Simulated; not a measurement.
# What is wrong with this input? (Ti₂O)

Someone meant to compute Ti₂O with PBEsol, plane waves and PAW and wrote this input. Its settings were carried over from an input for a code that works in rydberg.

```yaml
crystal:
  lattice:
    - [2.9193980238, 0.0, 0.0]
    - [-1.4596990119, 2.5282728524, 0.0]
    - [0.0, 0.0, 4.713]
  atoms:
    - { symbol: Ti, position: [0.6666666667, 0.3333333333, 0.27874] }
    - { symbol: Ti, position: [0.3333333333, 0.6666666667, 0.72126] }
    - { symbol: O, position: [0.0, 0.0, 0.0] }
basis:
  ecutwfc: 60
kpoints:
  mp_grid: { grid: [18, 18, 10] }
hamiltonian:
  xc: pbesol
scf:
  occupations: { method: gaussian, width: 0.1 }
  max_iter: 61
output:
  forces: true
  stress: true
  eigenvalues: true
```

Command:

```bash
dft run input.yaml --threads 1 --pin off --max-ram 2560MiB --backend cpu --events-out ev --progress --plain --runs-dir out
```

Output, shortened (HF is the Harris–Foulkes energy, dr2 the density residual in eV):

```text
Crystal: 3 atoms, lattice volume = 34.787 Å³
Basis set: ecut = 60 eV, 35 PW (Γ), exchange–correlation on 16×16×24 points (8 copies of the dense FFT grid, shifted against one another)
Bands: 19, of which v1, the nominal top of the filled ones, is band 15 counted from 1 (14 counted from 0)
Symmetry: 12 space group operations
Space group: P-3m1 (ITA 164), of the structure as read, at distance tolerance 3.3e-5 Å
k-points: 330 of 3240
PAW frozen core: Ti, regenerated for the run's functional, and the local potential with it (the file was generated under x = pbe(κ = 0.804, μ = 0.2195), c = pbe(β = 0.0667))
PAW frozen core: O, regenerated for the run's functional, and the local potential with it (the file was generated under x = pbe(κ = 0.804, μ = 0.2195), c = pbe(β = 0.0667))
Initial density: superposition of atomic densities, corrected by the library's trained network
SCF iter   1: HF=-5182.812017 eV  Δρ=1.01e0  dr2=2.63e2
SCF iter   2: HF=-5064.675936 eV  Δρ=6.61e-1  dr2=1.18e2
SCF iter   3: HF=-4968.594314 eV  Δρ=5.28e-2  dr2=2.61e0
SCF iter   4: HF=-4970.222456 eV  Δρ=7.24e-2  dr2=8.43e0  recentre
   ...
SCF iter   9: HF=-4968.143967 eV  Δρ=6.61e-5  dr2=1.84e-6
SCF iter  10: HF=-4968.143967 eV  Δρ=2.49e-5  dr2=3.33e-7
SCF iter  11: F=-4968.143967 eV  HF=-4968.143967 eV  Δρ=7.20e-6  dr2=2.77e-8
SCF 1 converged in 11 iterations: F = -4968.143967 eV  dr2 = 2.77e-8
SCF converged after 11 iterations
Free energy (F): -4968.143967 eV
E sigma→0 (E₀):  -4968.141365 eV
Entropy (-TS):   -0.005203 eV (-1.734 meV/atom)
Fermi energy:    26.071329 eV
--- Forces (eV/Å), atoms counted from 1 ---
  atom   1  Ti    -0.00000000     0.00000000    -1.26146895
  atom   2  Ti     0.00000000    -0.00000000     1.26146895
  atom   3  O      0.00000000     0.00000000     0.00000000
--- Stress (GPa, compression-positive) ---
    -2385.364619       0.000000      -0.000000
        0.000000   -2385.364619       0.000000
       -0.000000       0.000000   -2387.744274
  P = ⅓ Tr σ = -2386.1578 GPa (-23861.578 kbar)
```

**Question.** The run finished without an error. What is wrong all the same?

**Answer.** The fault is a cutoff meant in rydberg typed as eV. A bare number is read in eV; 1 Ry is 13.606 eV. The cure is a cutoff in eV, here the recommended one.

The change to the input (which also takes the iteration limit of the reference run):

```diff
 basis:
-  ecutwfc: 60
+  ecutwfc: 420
 scf:
-  max_iter: 61
```

Result of the mended run: a pressure of 4.43 GPa, a largest force of 1.329 eV/Å, no gap. The faulty run's energy lay 181 eV per atom higher.

The mended run took 28 s on 1 thread of Intel(R) Xeon(R) Processor @ 2.50GHz (Skylake/Cascade Lake), with other jobs on the host, peak memory 0.47 GiB.